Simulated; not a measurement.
Crystal: CaFe2As2.

```xyz
5
Lattice="0.0000 2.7476 5.9012 2.7440 0.0000 5.9012 2.7440 2.7476 0.0000" Properties=species:S:1:pos:R:3 pbc="T T T"
As    2.7440    2.7476    1.4607
As    2.7440    2.7476   10.3417
Fe    4.1160    4.1214    8.8518
Fe    1.3720    1.3738    2.9506
Ca    2.7440    2.7476    5.9012
```

The cell is a database's computed one.

Alike in all runs: program unnamed; functional PBEsol; potentials or basis built-in PAW; cutoff 420 eV (not typed: the program's choice for these potentials); k mesh 7 × 7 × 7; occupations fermi-dirac, width 0.05 eV.

Starts and where they ended:

```tsv
start	free energy over the lowest (meV/atom)	net moment (μB)	site or absolute moments (μB)	gap
collinear spin, ferromagnetic start of up to 3 μB	0.0	4.84	As -0.03; Fe +2.35; Ca +0.04	none (metal or under the smearing width)
collinear spin, ferromagnetic start of up to 4.5 μB	0.0	4.84	As -0.03; Fe +2.35; Ca +0.04	none (metal or under the smearing width)
collinear spin, ferrimagnetic start of up to 3 μB	15.4	0.00	As -0.00; Fe +1.99, -1.99; Ca -0.00	none (metal or under the smearing width)
collinear spin, antiferromagnetic start of up to 3 μB	15.4	0.00	As -0.00; Fe +1.99, -1.99; Ca +0.00	none (metal or under the smearing width)
no spin polarisation	63.1	-	-	none (metal or under the smearing width)
collinear spin, random start of up to 0.78 μB	0.0	-4.84	As +0.03; Fe -2.35; Ca -0.04	none (metal or under the smearing width)
```

The spin-polarised runs without a constraint all converged, yet they end up to 15 meV/atom apart: a converged run can sit in a state that isn't the lowest. Allowing spin polarisation gains 63 meV/atom. A still lower state may exist.

Caveats: forces of over 1 eV/Å show positions far from the minimum, so gaps and moduli don't describe the material at rest (some runs).

Run times: 6 timed runs behind this (PBEsol single point; inputs of 5 atoms) took 8.2 to 50 s of wall time each (median 29 s), on 2 threads of Intel Xeon Platinum 8375C (Ice Lake). Launch command: `dft run input.yaml --threads 2 --pin off --max-ram 5632MiB --backend cpu --events-out ev --progress --plain --runs-dir out`. The hosts were shared, and the program was a development build.
